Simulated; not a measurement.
## MgTe: the effect of functional

The system is MgTe.

```
Te Mg
1.0
     4.45891    0.00000    0.00000
    -2.22946    3.86153    0.00000
     0.00000    0.00000    7.23093
Te Mg
2 2
Direct
  0.66667 0.33333 0.88500
  0.33333 0.66667 0.38500
  0.66667 0.33333 0.50000
  0.33333 0.66667 0.00000
```

The cell isn't the ideal one: volume scaled by 0.96.

Alike in all runs:

| Item | Value |
| --- | --- |
| Program | unnamed code |
| Task | single point |
| Potentials or basis | all-electron LAPW, scalar-relativistic |
| Basis error allowed | 0.002 eV/atom |
| k mesh | 7 × 7 × 4 |
| Occupations | fermi-dirac, width 0.05 eV |
| Spin | no spin polarisation |

| functional | cutoff | gap on the mesh (eV) | pressure (GPa) | largest force (eV/Å) |
| --- | --- | --- | --- | --- |
| LDA | 200 eV (chosen from the basis error) | 2.51 | 1.6 | 0.24 |
| PBEsol | 199 eV (chosen from the basis error) | ? | ? | ? |
| r2SCAN | 199 eV (chosen from the basis error) | 3.48 | 3.7 | 0.27 |

What does the run with functional PBEsol give?

gap on the mesh 2.62 eV; pressure 3.0 GPa; largest force 0.25 eV/Å.

Caveats: spin-orbit coupling is left out, which moves the levels of the heavy elements; an odd mesh through Γ misses points on the zone boundary, where band edges often lie.

Wall-clock times with 4 atoms in the input: LDA single point, 20 s; PBEsol single point, 20 s; r2SCAN single point, 23 s. They ran on 2 threads of Arm Neoverse V1. Launch command: `dft run input.yaml --threads 2 --pin off --max-ram 6144MiB --backend cpu --events-out ev --progress --plain --runs-dir out`. This isn't a like-for-like benchmark. The hosts were shared with other jobs. The program was a development build.
